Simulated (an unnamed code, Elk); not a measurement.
**VIr by two all-electron programs**

```
CELL_PARAMETERS angstrom
2.87492 -3.36405 0.00000
2.87492 3.36405 0.00000
0.00000 0.00000 2.81919
ATOMIC_POSITIONS crystal
V 0.29704 0.29704 0.00000
V 0.70296 0.70296 0.00000
Ir 0.21654 0.78346 0.50000
Ir 0.78346 0.21654 0.50000
```

Atom numbers follow the list: V1, V2, Ir3, Ir4.

The cell is the one relaxed in the Materials Project (mp-569250), not relaxed further here; entries there can be hypothetical.

No spin–orbit coupling, which matters for the heavy atoms here.

Methods: DFT, PBE, all-electron LAPW, scalar-relativistic (unnamed code); DFT, PBE, all-electron APW+lo, Dirac cores, scalar-relativistic bands (Elk 11.2.3 with local patches).

For LAPW: a Γ-centred 8×8×13 k mesh, Fermi–Dirac smearing of 0.05 eV, basis error target 1 meV/atom, no spin polarisation. Elk uses a Γ-centred 7×7×10 k mesh, Fermi–Dirac smearing of 0.0816 eV, R·Kmax = 8 on the mean sphere radius, lmax = 10.

Levels are in eV from the Fermi level of each run, named by the unnamed code's filling and matched by band index.

(1) Give the gap or its absence and band levels at some symmetry points as each program finds them.

(2) How closely do the listed levels (all under 8 eV) agree, and where least?

## Answers

(1) Gap: none: bands cross the Fermi level, a metal.
| quantity | unnamed code | Elk | difference |
| --- | --- | --- | --- |
| third level below zero at Y (-0.500, 0.500, 0.000) | -1.269 | -1.284 | -0.015 |
| highest filled level at Y (-0.500, 0.500, 0.000) | -0.476 | -0.486 | -0.010 |
| lowest empty level at Y (-0.500, 0.500, 0.000) | 0.161 | 0.152 | -0.009 |
| third empty level at Y (-0.500, 0.500, 0.000) | 0.924 | 0.919 | -0.005 |
| third level below zero at T (-0.500, 0.500, 0.500) | -1.479 | -1.493 | -0.014 |
| highest filled level at T (-0.500, 0.500, 0.500) | -0.297 | -0.319 | -0.022 |
| lowest empty level at T (-0.500, 0.500, 0.500) | 0.214 | 0.186 | -0.028 |
| third empty level at T (-0.500, 0.500, 0.500) | 0.808 | 0.788 | -0.020 |
| third level below zero at Σ0 (0.433, 0.433, 0.000) | -1.404 | -1.419 | -0.015 |
| highest filled level at Σ0 (0.433, 0.433, 0.000) | -0.582 | -0.592 | -0.010 |
| lowest empty level at Σ0 (0.433, 0.433, 0.000) | 0.230 | 0.220 | -0.010 |
| third empty level at Σ0 (0.433, 0.433, 0.000) | 0.970 | 0.962 | -0.008 |

(2) On average within 14 meV; the largest difference is 28 meV, for the lowest empty level at T (-0.500, 0.500, 0.500). Mesh, smearing or basis can differ between the runs, so the differences give a measure of numerical error and don't rank the programs.

Wall time with 4 atoms in the input: unnamed code, 5.4 min, on one thread (processor not recorded). The unnamed code was a development build.
